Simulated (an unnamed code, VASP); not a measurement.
**One calculation of HgS, two programs**

File INCAR:

```
SYSTEM = HgS
  PREC = Accurate
  ENCUT = 520
  EDIFF = 1E-7
  ISMEAR = -1
  SIGMA = 0.05
  LREAL = .False.
  LASPH = .True.
  NELM = 80
  ALGO = Normal
  ISIF = 2
  LWAVE = .False.
  LCHARG = .False.
  GGA = PS
  NBANDS = 36
  KPAR = 2
```

KPOINTS

```
regular mesh
0
Gamma
  8 8 3
  0 0 0
```

File POSCAR:

```
HgS
1.0
    4.1450000000      0.0000000000      0.0000000000
   -2.0725000000      3.5896752987      0.0000000000
    0.0000000000      0.0000000000      9.4960000000
Hg S
3 3
Direct
    0.2802000000      0.2802000000      0.0000000000
    0.0000000000      0.7198000000      0.3333333333
    0.7198000000      0.0000000000      0.6666666667
    0.5111000000      0.5111000000      0.5000000000
    0.0000000000      0.4889000000      0.8333333333
    0.4889000000      0.0000000000      0.1666666667
```

File input.yaml:

```yaml
crystal:
  lattice:
    - [4.145, 0.0, 0.0]
    - [-2.0725, 3.5896752987, 0.0]
    - [0.0, 0.0, 9.496]
  atoms:
    - { symbol: Hg, position: [0.2802, 0.2802, 0.0] }
    - { symbol: Hg, position: [0.0, 0.7198, 0.3333333333] }
    - { symbol: Hg, position: [0.7198, 0.0, 0.6666666667] }
    - { symbol: S, position: [0.5111, 0.5111, 0.5] }
    - { symbol: S, position: [0.0, 0.4889, 0.8333333333] }
    - { symbol: S, position: [0.4889, 0.0, 0.1666666667] }
hamiltonian:
  xc: pbesol
  pseudopotentials: { kind: paw }
kpoints:
  mp_grid: { grid: [8, 8, 3] }
  band_path:
    path:
      - [[0.0, 0.0, 0.0], [0.5, 0.0, 0.0], [0.3333333333, 0.3333333333, 0.0], [0.0, 0.0, 0.0], [0.0, 0.0, 0.5], [0.5, 0.0, 0.5], [0.3333333333, 0.3333333333, 0.5], [0.0, 0.0, 0.5]]
      - [[0.5, 0.0, 0.5], [0.5, 0.0, 0.0]]
      - [[0.3333333333, 0.3333333333, 0.0], [0.3333333333, 0.3333333333, 0.5]]
    npoints: 14
scf:
  occupations: { method: fermi_dirac, width: 0.05 }
  n_extra_bands: 15
output:
  forces: true
  stress: true
  eigenvalues: true
  fatbands: false
```

Measurements of this composition are mostly on another form, of space group No. 152.

Alike in both runs: functional PBEsol; k mesh 8 × 8 × 3; occupations fermi-dirac, width 0.05 eV; no spin polarisation.

```csv
,VASP,unnamed code
version,VASP 6.6.1,unnamed code
potentials or method,"VASP PAW PBE potentials, release 64 (Hg, S)",unnamed-code PAW
plane-wave cutoff (eV),520,420
valence electrons in the cell,54,78
task,single point,band structure
```

VASP gave:

* gap on the k mesh at the Fermi level (eV): 1.37
* least direct gap on the mesh (eV): 1.40
* pressure (GPa): 1.0
* largest component of the traceless stress (GPa): 0.07
* rms of the force components (eV/Å): 0.107

Problem. What did the unnamed code give for the same quantities?

Solution. gap on the k mesh at the Fermi level (eV): 1.35; least direct gap on the mesh (eV): 1.38; pressure (GPa): 0.5; largest component of the traceless stress (GPa): 0.06; rms of the force components (eV/Å): 0.068.

Atom by atom the forces differ by 0.039 eV/Å (rms over components). The functional is the same, so the differences come from potentials, cutoffs and numerics. The two sets of potentials don't hold the same shells in valence.

Caveats: spin-orbit coupling is left out, which moves the levels of the heavy elements; the PAW data sets were made with another functional, which shifts forces and pressure a little (VASP); an odd mesh through Γ misses points on the zone boundary, where band edges often lie (VASP); the PAW data sets come from PBE, with cores solved anew for the run's functional, which leaves a small shift of forces and pressure (unnamed code). As with any semilocal functional, this PBEsol gap is likely too small.

Run times:

- unnamed code: 43 s of wall time on 2 threads of an Intel Xeon at 2.5 GHz (Skylake/Cascade Lake), started by `dft run input.yaml --threads 2 --pin off --max-ram 5632MiB --backend cpu --events-out ev --progress --plain --runs-dir out`.

Each run was timed once on a host shared with other jobs, which can slow it. A time includes anything else that the run computed. The unnamed code was a development build. These times show the scale of the cost.
